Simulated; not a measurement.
# NaNbO3 (database structure): how the settings move a single-point run

How sensitive is a single-point run of NaNbO3 (database structure) to its settings? A reference run comes first, then four runs with altered input.

Method: reference: DFT r2SCAN, plane waves, PAW, scalar-relativistic, no spin polarisation.

## (1) Starting point

The structure is cubic, space group Pm-3m (No. 221). The conventional cell has a = 3.917 Å, b = 3.917 Å, c = 3.917 Å, α = 90.00°, β = 90.00°, γ = 90.00°. Na (site symmetry m-3m) has 12 O at 2.77 Å as nearest neighbours. Around Nb (site symmetry m-3m) lie 6 O at 1.96 Å. O (site symmetry 4/mmm) has 2 Nb at 1.96 Å and 4 Na at 2.77 Å as nearest neighbours.

As a file:

```
CELL_PARAMETERS angstrom
3.91707 0.00000 0.00000
0.00000 3.91707 0.00000
0.00000 0.00000 3.91707
ATOMIC_POSITIONS crystal
Na 0.00000 0.00000 0.00000
Nb 0.50000 0.50000 0.50000
O 0.50000 0.50000 0.00000
O 0.00000 0.50000 0.50000
O 0.50000 0.00000 0.50000
```

## (2) Baseline

The input, input.yaml:

```yaml
crystal:
  lattice:
    - [3.91707052, 0.0, 0.0]
    - [0.0, 3.91707052, 0.0]
    - [0.0, 0.0, 3.91707052]
  atoms:
    - { symbol: Na, position: [0.0, 0.0, 0.0] }
    - { symbol: Nb, position: [0.5, 0.5, 0.5] }
    - { symbol: O, position: [0.5, 0.5, 0.0] }
    - { symbol: O, position: [0.0, 0.5, 0.5] }
    - { symbol: O, position: [0.5, 0.0, 0.5] }
  symmetry: { tolerance: 0.0003 }
kpoints:
  mp_grid: { grid: [5, 5, 5], shift: [0, 0, 0] }
magnetization:
  spin_polarized: false
scf:
  occupations: { method: gaussian, width: 0.2598 }
hamiltonian:
  pseudopotentials: { kind: paw }
  xc: r2scan
basis:
  ecutwfc: 500
output:
  forces: true
  stress: true
  eigenvalues: true
  write_density: true
  write_potential: true
  elf: true
  volumetric_format: npy
```

On the command line:

```bash
dft run input.yaml --threads 1 --pin off --max-ram 2560MiB --backend cpu --events-out ev --progress --plain --runs-dir out
```

Output, shortened:

```text
Warning: RAYON_NUM_THREADS=1 ignored (pool sized by the plan → 1); use --threads N
[...]
Pseudopotentials: kind: paw
Pseudopotential: Na, paw, valence charge 9, recommended cutoff 500 eV (meta_gga), Na.paw
Pseudopotential: Nb, paw, valence charge 13, recommended cutoff 500 eV (meta_gga), Nb.paw
Pseudopotential: O, paw, valence charge 6, recommended cutoff 500 eV (meta_gga), O.paw
Functional definition: r2SCAN
[...]
Crystal: 5 atoms, lattice volume = 60.101 Å³
Basis set: ecut = 500 eV, 1551 PW (Γ), exchange–correlation on 120×120×120 points (64 copies of the dense FFT grid, shifted against one another)
Bands: 25, of which v1, the nominal top of the filled ones, is band 20 counted from 1 (19 counted from 0)
Symmetry: 48 space group operations
Space group: Pm-3m (ITA 221), of the structure as read, at distance tolerance 1.2e-3 Å
k-points: 10 of 125
[...]
SCF iter   1: F=—  HF=-7763.693770 eV  |F-HF|=—  |Δ(HF+E_count)|=         —  Δρ=1.58e-2  dr2=1.93e-1  dr2_τ=2.88e-1  ethr=1.77e-3  ⟨swp⟩=5.1  Hψ=981  notcnv=0
[...]
SCF iter   7: F=-7763.709013 eV  HF=-7763.709013 eV  |F-HF|=9.64e-9  |Δ(HF+E_count)|=   1.22e-7  Δρ=5.40e-6  dr2=2.44e-8  dr2_τ=2.74e-9  ethr=2.50e-10  ⟨swp⟩=12.3  Hψ=1745  notcnv=0
[...]
SCF converged after 7 iterations
Free energy (F): -7763.709013 eV
[...]
E sigma→0 (E₀):  -7763.709013 eV
Fermi energy:    8.361937 eV
[...]
--- Forces (eV/Å), atoms counted from 1 ---
  atom   1  Na    -0.00000000    -0.00000000    -0.00000000
  atom   2  Nb     0.00000000     0.00000000     0.00000000
  atom   3  O      0.00000000     0.00000000     0.00000000
  atom   4  O      0.00000000    -0.00000000    -0.00000000
  atom   5  O      0.00000000    -0.00000000     0.00000000
[...]
--- Stress (GPa, compression-positive) ---
        5.007476       0.000000       0.000000
        0.000000       5.007476       0.000000
       -0.000000       0.000000       5.007476
  P = ⅓ Tr σ = 5.0075 GPa (50.075 kbar)
--- Band table (eV; the first three rows and the last of 10) ---
  k-point 0: bands = ["-49.0977", "-44.8504", "-24.4804", "-24.4804", "-24.4804", "-15.2617", "-15.2617", "-15.2617", "-11.1496", "-10.6819", "-10.6819", "4.7562", "4.7562", "4.7562", "6.1495", "6.1495", "6.1495", "6.5534", "6.5534", "6.5534", "9.4826", "9.4826", "9.4826", "13.0049", "13.7033"]
[...]
```

It took 2.3 s on 1 thread of an x86-64 CPU, shared host; peak memory 0.48 GiB.

## (3) Changed: ecutrho_ratio 12

input.yaml: that of step 2 with these lines changed.

```diff
@@ -23,2 +23,3 @@
   ecutwfc: 500
+  ecutrho_ratio: 12
 output:
@@ -27,5 +28 @@
   eigenvalues: true
-  write_density: true
-  write_potential: true
-  elf: true
-  volumetric_format: npy
```

On the command line:

```bash
dft run input.yaml --threads 1 --pin off --max-ram 2560MiB --backend cpu --events-out ev --progress --plain --runs-dir out
```

Output, shortened:

```text
Warning: RAYON_NUM_THREADS=1 ignored (pool sized by the plan → 1); use --threads N
[...]
[... 5 set-up lines as earlier in the session ...]
[...]
Crystal: 5 atoms, lattice volume = 60.101 Å³
Basis set: ecut = 500 eV, 1551 PW (Γ), exchange–correlation on 200×200×200 points (64 copies of the dense FFT grid, shifted against one another)
Bands: 25, of which v1, the nominal top of the filled ones, is band 20 counted from 1 (19 counted from 0)
[... 2 set-up lines as earlier in the session ...]
k-points: 10 of 125
[...]
SCF iter   1: F=—  HF=-7763.694010 eV  |F-HF|=—  |Δ(HF+E_count)|=         —  Δρ=1.58e-2  dr2=1.93e-1  dr2_τ=2.88e-1  ethr=1.77e-3  ⟨swp⟩=5.1  Hψ=980  notcnv=0
[...]
SCF iter   7: F=-7763.709025 eV  HF=-7763.709025 eV  |F-HF|=9.09e-9  |Δ(HF+E_count)|=   1.22e-7  Δρ=5.33e-6  dr2=2.37e-8  dr2_τ=2.67e-9  ethr=2.50e-10  ⟨swp⟩=8.7  Hψ=1065  notcnv=0
[...]
SCF converged after 7 iterations
Free energy (F): -7763.709025 eV
[...]
E sigma→0 (E₀):  -7763.709025 eV
Fermi energy:    8.361928 eV
[...]
--- Forces (eV/Å), atoms counted from 1 ---
  atom   1  Na    -0.00000000     0.00000000    -0.00000000
  atom   2  Nb     0.00000000    -0.00000000    -0.00000000
  atom   3  O     -0.00000000    -0.00000000     0.00000000
  atom   4  O      0.00000000     0.00000000     0.00000000
  atom   5  O      0.00000000    -0.00000000     0.00000000
[...]
--- Stress (GPa, compression-positive) ---
        5.007606       0.000000      -0.000000
        0.000000       5.007606       0.000000
        0.000000       0.000000       5.007606
  P = ⅓ Tr σ = 5.0076 GPa (50.076 kbar)
--- Band table (eV; the first three rows and the last of 10) ---
[... band rows left out ...]
[...]
```

Run time: 4.8 s. Hardware: 1 thread of an x86-64 CPU, shared host; peak memory 0.95 GiB.

Changing the numerical grids leaves the energy as it was (0.0 meV/atom).

## (4) Changing settings: mp_grid.grid [4, 4, 4], ecutwfc 300 eV

input.yaml: that of step 2 with these lines changed.

```diff
@@ -13,3 +13,3 @@
 kpoints:
-  mp_grid: { grid: [5, 5, 5], shift: [0, 0, 0] }
+  mp_grid: { grid: [4, 4, 4], shift: [0, 0, 0] }
 magnetization:
@@ -22,3 +22,3 @@
 basis:
-  ecutwfc: 500
+  ecutwfc: "300 eV"
 output:
@@ -27,5 +27 @@
   eigenvalues: true
-  write_density: true
-  write_potential: true
-  elf: true
-  volumetric_format: npy
```

On the command line:

```bash
dft run input.yaml --threads 1 --pin off --max-ram 2560MiB --backend cpu --events-out ev --progress --plain --runs-dir out
```

Output, shortened:

```text
Warning: basis.ecutwfc = 300 eV is below the records' recommended 500 eV, and the density's cutoff is lower with it unless basis.ecutrho_ratio is high enough to keep the records' density cutoff: compare with a run at a higher cutoff
Warning: RAYON_NUM_THREADS=1 ignored (pool sized by the plan → 1); use --threads N
[...]
[... 5 set-up lines as earlier in the session ...]
[...]
Crystal: 5 atoms, lattice volume = 60.101 Å³
Basis set: ecut = 300 eV, 739 PW (Γ), exchange–correlation on 96×96×96 points (64 copies of the dense FFT grid, shifted against one another)
Bands: 25, of which v1, the nominal top of the filled ones, is band 20 counted from 1 (19 counted from 0)
[... 2 set-up lines as earlier in the session ...]
k-points: 10 of 64
[...]
SCF iter   1: F=—  HF=-7762.318202 eV  |F-HF|=—  |Δ(HF+E_count)|=         —  Δρ=2.12e-2  dr2=1.66e-1  dr2_τ=2.74e-1  ethr=1.77e-3  ⟨swp⟩=5.1  Hψ=974  notcnv=0
[...]
SCF iter   7: F=-7762.361654 eV  HF=-7762.361654 eV  |F-HF|=5.88e-8  |Δ(HF+E_count)|=   3.12e-7  Δρ=1.08e-5  dr2=8.63e-8  dr2_τ=7.57e-9  ethr=2.50e-10  ⟨swp⟩=7.2  Hψ=1032  notcnv=0
[...]
SCF converged after 7 iterations
Free energy (F): -7762.361654 eV
[...]
E sigma→0 (E₀):  -7762.361654 eV
Fermi energy:    8.424010 eV
[...]
--- Forces (eV/Å), atoms counted from 1 ---
  atom   1  Na    -0.00000000     0.00000000    -0.00000000
  atom   2  Nb     0.00000000     0.00000000    -0.00000000
  atom   3  O      0.00000000    -0.00000000    -0.00000000
  atom   4  O      0.00000000     0.00000000     0.00000000
  atom   5  O      0.00000000    -0.00000000     0.00000000
[...]
--- Stress (GPa, compression-positive) ---
        3.478703       0.000000       0.000000
        0.000000       3.478703       0.000000
       -0.000000       0.000000       3.478703
  P = ⅓ Tr σ = 3.4787 GPa (34.787 kbar)
--- Band table (eV; the first three rows and the last of 10) ---
[... band rows left out ...]
[...]
```

Wall time 1.2 s (1 thread of an x86-64 CPU, shared host); peak memory 0.39 GiB.

Changing the k-point mesh and cutoff moves the energy by +269.5 meV/atom, and the pressure goes from 5.0 to 3.5 GPa and the gap on the mesh goes from 2.27 to 2.08 eV. More than one kind of setting changed, and this run alone doesn't tell their shares apart. A gap read on a mesh depends on which points the mesh holds, and a coarse mesh shifts the density too. The log warns that the cutoff is under what these potentials recommend, so the shift holds truncation error. The variant is not converged in its settings.

## (5) Changing settings: mp_grid.shift [0.5, 0.5, 0.5], occupations.method tetrahedron_uncorrected, preconditioner local_kerker, width left out

input.yaml: that of step 2 with these lines changed.

```diff
@@ -13,3 +13,3 @@
 kpoints:
-  mp_grid: { grid: [5, 5, 5], shift: [0, 0, 0] }
+  mp_grid: { grid: [5, 5, 5], shift: [0.5, 0.5, 0.5] }
 magnetization:
@@ -17,3 +17,4 @@
 scf:
-  occupations: { method: gaussian, width: 0.2598 }
+  occupations: { method: tetrahedron_uncorrected }
+  mixing: { preconditioner: local_kerker }
 hamiltonian:
```

On the command line:

```bash
dft run input.yaml --threads 1 --pin off --max-ram 2560MiB --backend cpu --events-out ev --progress --plain --runs-dir out
```

Output, shortened:

```text
Warning: RAYON_NUM_THREADS=1 ignored (pool sized by the plan → 1); use --threads N
band count auto-derived: 26 (N_el = 40.0; filled up to band 20; 25 by the electrons, moments and atoms)
[...]
[... 5 set-up lines as earlier in the session ...]
[...]
Crystal: 5 atoms, lattice volume = 60.101 Å³
Basis set: ecut = 500 eV, 1551 PW (Γ), exchange–correlation on 120×120×120 points (64 copies of the dense FFT grid, shifted against one another)
Bands: 26, of which v1, the nominal top of the filled ones, is band 20 counted from 1 (19 counted from 0)
[... 1 set-up line as earlier in the session ...]
[...]
SCF iter   7: F=-7763.719834 eV  HF=-7763.719834 eV  |F-HF|=2.24e-8  |Δ(HF+E_count)|=   2.25e-7  Δρ=7.91e-6  dr2=4.76e-8  dr2_τ=1.08e-8  ethr=2.50e-10  ⟨swp⟩=10.8  Hψ=1712  notcnv=0
[...]
SCF converged after 7 iterations
Free energy (F): -7763.719834 eV
[...]
E sigma→0 (E₀):  -7763.719834 eV
Fermi energy:    7.336364 eV
[...]
--- Forces (eV/Å), atoms counted from 1 ---
  atom   1  Na    -0.00000000     0.00000000    -0.00000000
  atom   2  Nb     0.00000000    -0.00000000    -0.00000000
  atom   3  O      0.00000000    -0.00000000     0.00000000
  atom   4  O      0.00000000    -0.00000000    -0.00000000
  atom   5  O      0.00000000    -0.00000000    -0.00000000
[...]
--- Stress (GPa, compression-positive) ---
        4.997199      -0.000000       0.000000
        0.000000       4.997199       0.000000
        0.000000       0.000000       4.997199
  P = ⅓ Tr σ = 4.9972 GPa (49.972 kbar)
--- Band table (eV; the first three rows and the last of 10) ---
[... band rows left out ...]
[...]
```

Wall time 3.6 s (1 thread of an x86-64 CPU, shared host); peak memory 0.49 GiB.

Changing the k-point mesh, smearing and mixing moves the energy by -2.2 meV/atom (σ→0 values), and the gap on the mesh goes from 2.27 to 2.67 eV. More than one kind of setting changed, and this run alone doesn't tell their shares apart. A gap read on a mesh depends on which points the mesh holds, and a coarse mesh shifts the density too. Cost: 3.6 s against 2.3 s.

## (6) Variant: lower_state_search standard, preconditioner resta, ecutwfc 450 eV

input.yaml: that of step 2 with these lines changed.

```diff
@@ -18,2 +18,4 @@
   occupations: { method: gaussian, width: 0.2598 }
+  lower_state_search: standard
+  mixing: { preconditioner: resta }
 hamiltonian:
@@ -22,3 +24,3 @@
 basis:
-  ecutwfc: 500
+  ecutwfc: "450 eV"
 output:
@@ -27,5 +29 @@
   eigenvalues: true
-  write_density: true
-  write_potential: true
-  elf: true
-  volumetric_format: npy
```

On the command line:

```bash
dft run input.yaml --threads 1 --pin off --max-ram 2560MiB --backend cpu --events-out ev --progress --plain --runs-dir out
```

Output, shortened:

```text
Warning: basis.ecutwfc = 450 eV is below the records' recommended 500 eV, and the density's cutoff is lower with it unless basis.ecutrho_ratio is high enough to keep the records' density cutoff: compare with a run at a higher cutoff
Warning: RAYON_NUM_THREADS=1 ignored (pool sized by the plan → 1); use --threads N
[...]
[... 5 set-up lines as earlier in the session ...]
[...]
Crystal: 5 atoms, lattice volume = 60.101 Å³
Basis set: ecut = 450 eV, 1309 PW (Γ), exchange–correlation on 120×120×120 points (64 copies of the dense FFT grid, shifted against one another)
Bands: 25, of which v1, the nominal top of the filled ones, is band 20 counted from 1 (19 counted from 0)
[... 2 set-up lines as earlier in the session ...]
k-points: 10 of 125
[...]
SCF iter   1: F=-7763.591220 eV  HF=-7763.688425 eV  |F-HF|=9.72e-2  |Δ(HF+E_count)|=         —  Δρ=1.57e-2  dr2=1.93e-1  dr2_τ=2.92e-1  ethr=1.77e-3  ⟨swp⟩=5.0  Hψ=1012  notcnv=0
[...]
SCF iter   7: F=-7763.704201 eV  HF=-7763.704201 eV  |F-HF|=9.10e-9  |Δ(HF+E_count)|=   1.21e-7  Δρ=5.19e-6  dr2=2.31e-8  dr2_τ=2.52e-9  ethr=2.50e-10  ⟨swp⟩=8.5  Hψ=1063  notcnv=0
[...]
SCF converged after 7 iterations
Free energy (F): -7763.704201 eV
[...]
E sigma→0 (E₀):  -7763.704201 eV
Fermi energy:    8.361880 eV
[...]
--- Forces (eV/Å), atoms counted from 1 ---
  atom   1  Na     0.00000000     0.00000000     0.00000000
  atom   2  Nb     0.00000000    -0.00000000    -0.00000000
  atom   3  O      0.00000000    -0.00000000    -0.00000000
  atom   4  O      0.00000000     0.00000000     0.00000000
  atom   5  O      0.00000000    -0.00000000     0.00000000
[...]
--- Stress (GPa, compression-positive) ---
        5.014791       0.000000       0.000000
        0.000000       5.014791       0.000000
        0.000000       0.000000       5.014791
  P = ⅓ Tr σ = 5.0148 GPa (50.148 kbar)
--- Band table (eV; the first three rows and the last of 10) ---
[... band rows left out ...]
[...]
```

Run time: 1.9 s. Hardware: 1 thread of an x86-64 CPU, shared host; peak memory 0.47 GiB.

Changing the search for lower states, mixing and cutoff moves the energy by +1.0 meV/atom. The log warns that the cutoff is under what these potentials recommend, so the shift holds truncation error.

## (7) Comparison

```csv
run,ending,energy change,pressure (GPa),gap (eV),force (eV/Å),cycles,time
reference,converged,0,5.0,2.27,0.00,7,2.3 s
1: ecutrho_ratio 12,converged,0.0 meV/atom,5.0,2.27,0.00,7,4.8 s
"2: mp_grid.grid [4, 4, 4], ecutwfc 300 eV",converged,+269.5 meV/atom,3.5,2.08,0.00,7,1.2 s
"3: mp_grid.shift [0.5, 0.5, 0.5], occupations.method tetrahedron_uncorrected, preconditioner local_kerker, width left out",converged,-2.2 meV/atom (σ→0),5.0,2.67,0.00,7,3.6 s
"4: lower_state_search standard, preconditioner resta, ecutwfc 450 eV",converged,+1.0 meV/atom,5.0,2.27,0.00,7,1.9 s
```

Times don't compare one to one where runs were asked for different outputs or read a saved state (see the inputs); cycles may leave out searches for a lower state.

Residual by cycle in the longest SCF loop of each run; runs are numbered as in the table. The quantity is the density residual dr2, in eV.

```csv
cycle,reference,run 1,run 2,run 3,run 4
1,0.193,0.193,0.166,0.185,0.193
2,0.0107,0.0107,0.0214,0.0163,0.0107
3,0.00253,0.00253,0.00387,0.00264,0.00252
4,1.8e-4,1.9e-4,1.6e-4,9.4e-5,2.1e-4
5,8.9e-6,8.9e-6,1.5e-5,1.0e-5,9.7e-6
6,5.7e-7,5.7e-7,1.0e-6,9.2e-7,5.9e-7
7,2.4e-8,2.4e-8,8.6e-8,4.8e-8,2.3e-8
```

What this shows: Runs 2 and 4 ran under the cutoff that the potentials recommend, as the log warns, so basis error is mixed into their values.

The gaps are Kohn-Sham values of a semilocal functional, not quasiparticle or optical gaps. Such gaps usually fall short of the measured ones.
